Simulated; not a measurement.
# CdO (Fm-3m): from the listed cell to zero pressure

Where does the pressure of CdO (Fm-3m) vanish?

Method: DFT PBE, scalar-relativistic, plane waves, PAW.

### Step 1. The system as given

It takes space group Fm-3m (No. 225, cubic). Conventional cell: a = 4.699 Å, b = 4.699 Å, c = 4.699 Å, α = 90.00°, β = 90.00°, γ = 90.00°. Around Cd (site symmetry m-3m) lie 6 O at 2.35 Å. Around O (site symmetry m-3m) lie 6 Cd at 2.35 Å.

As a file:

```xyz
2
Lattice="0.0000 2.3495 2.3495 2.3495 0.0000 2.3495 2.3495 2.3495 0.0000" Properties=species:S:1:pos:R:3 pbc="T T T"
Cd    0.0000    0.0000    0.0000
O     2.3495    2.3495    2.3495
```

### Step 2. First run, at the start cell

input.yaml

```yaml
crystal:
  lattice:
    - [0.0, 2.3495, 2.3495]
    - [2.3495, 0.0, 2.3495]
    - [2.3495, 2.3495, 0.0]
  atoms:
    - { symbol: Cd, position: [0.0, 0.0, 0.0] }
    - { symbol: O, position: [0.5, 0.5, 0.5] }
basis:
  ecutwfc: 420
  ecutrho_ratio: 4
kpoints:
  mp_grid: { grid: [12, 12, 12] }
hamiltonian:
  xc: pbe
scf:
  occupations: { method: gaussian, width: 0.05 }
output:
  forces: true
  stress: true
  eigenvalues: true
```

Run with:

```console
$ dft run input.yaml --threads 1 --pin off --max-ram 2560MiB --backend cpu --events-out ev --progress --plain --runs-dir out
```

After this run come: Next volume, run 2; Next volume, run 3.

**Question.** What will these runs give? Wanted: volume; pressure; conventional cell; gap on the mesh.

As calculated:

```
         quantity                                                                      value
           volume                                                             13.546 Å³/atom
         pressure                                                                   0.00 GPa
conventional cell  a = 4.768 Å, b = 4.768 Å, c = 4.768 Å, α = 90.00°, β = 90.00°, γ = 90.00°
  gap on the mesh                                                               none (metal)
```

**Reading.** The volume went from 12.97 to 13.55 Å³/atom (+4.4 %), where 0.00 GPa is left.

Real CdO has a narrow gap, which semilocal functionals close or nearly close; near the undistorted cell a metallic reading is the functional's, not the solid's.

**Sources of the measured values.**

**Q: What are the lattice constant and the bond length?**
A: An X-ray value quoted from earlier work gives $a = 4.695$ Å for the bulk [8]. Films grown by molecular-beam epitaxy (MBE) give $4.6845$ Å on m-plane sapphire, from the 220 reflection, and $4.6915$ Å on c-plane sapphire, from the 111 reflection [3]. Residual strain may explain why these are smaller. In powder at room temperature, Cd K-edge EXAFS finds Cd–O at $2.347 \pm 0.007$ Å and Cd–Cd at $3.329 \pm 0.006$ Å [1]. The first distance matches half the bulk cubic edge.

**Q: How large is the band gap?**
A: Photoemission on an epitaxial (100) film places the valence-band maximum, which lies away from $\Gamma$, $0.90 \pm 0.05$ eV below the minimum of the surface electron gas; the source takes this as the indirect gap [2]. The upper level is thus a surface subband, not the bulk band edge. Tauc plots of room-temperature transmission through MBE films on sapphire were read as indirect gaps of $2$ eV (c-plane) and $2.07$ eV (m-plane) [3]. These are unusually high against the accepted value of roughly $1$ eV, perhaps because weak indirect absorption is hard to isolate in a thin film. The photoemission value is the better guide, since it does not rest on extrapolating that absorption. The direct optical gap from the same transmission study is $2.42$ eV [3]; filling of the conduction band may have widened it.

**Q: What is known of the conduction-band mass?**
A: Angle-resolved photoemission on an MBE film on MgO(001) gives a band-edge mass of about $0.14\,m_0$ for the first subband of the surface accumulation layer [7]. The non-parabolic $k\cdot p$ fit uses a direct gap derived with a model potential, and the source notes that optical measurements give a slightly smaller mass for bulk electrons [7].

**Q: Where do the core levels lie?**
A: For the same type of film, the bulk components lie at $404.26 \pm 0.01$ eV (Cd $3d_{5/2}$) and $528.95 \pm 0.01$ eV (O $1s$) against the Fermi level [7]. The CdO components of an unetched sol-gel film lie at $404.3$ and $528.9$ eV, with C $1s$ set at $284.6$ eV [5]. A sputtered film gives about $404.56$ eV for Cd $3d_{5/2}$ [6]. Energy referencing may account for part of this spread. The Cd $3d$ splitting, free of that choice, is $6.75$ eV [5] or $6.80$ eV [6].

**Q: How does pressure shift the gap of a CdO/MgO superlattice?**
A: For a short-period superlattice on r-plane sapphire, a linear fit to room-temperature absorption gives a direct gap of $2.761 \pm 0.002$ eV at zero pressure, rising by $26 \pm 2$ meV/GPa [4]. These values describe the superlattice and should not be used for bulk CdO.

Sources

[1] "Local structural studies of the cubic Cd1–xCaxO system through Cd K-edge extended X-ray absorption spectroscopic studies" (2012, doi:10.1107/S0909049512018419)
[2] "On the Origin of the Two-Dimensional Electron Gas at the CdO (100) Surface" (2018, arXiv:1809.08057)
[3] "MBE grown preferentially oriented CdMgO alloy on m- and c-plane sapphire substrates" (2023, arXiv:2302.07030)
[4] "Pressure-dependent bandgap study of MBE grown {CdO/MgO} short period SLs using diamond anvil cell" (2024, arXiv:2402.08354)
[5] "High temperature mediated rocksalt to wurtzite phase transformation in cadmium oxide nano-sheets and their theoretical evidence" (2019, arXiv:1904.10735)
[6] "Fabrication of Nanosized Island-Like CdO Crystallites-Decorated TiO2 Rod Nanocomposites via a Combinational Methodology and Their Low-Concentration NO2 Gas-Sensing Behavior" (2017, doi:10.3390/ma10070778)
[7] "Three-dimensional band structure and surface electron accumulation of rs-CdxZn1−xO studied by angle-resolved photoemission spectroscopy" (2019, doi:10.1038/s41598-019-44423-9)
[8] "The Band-Gap Studies of Short-Period CdO/MgO Superlattices" (2021, doi:10.1186/s11671-021-03517-y)

Run times: 3 timed runs behind this (PBE single point; inputs of 2 atoms) took 3.3 to 3.5 s of wall time each, on one thread of AMD EPYC (Zen 3). The hosts were shared, and the program was a development build.
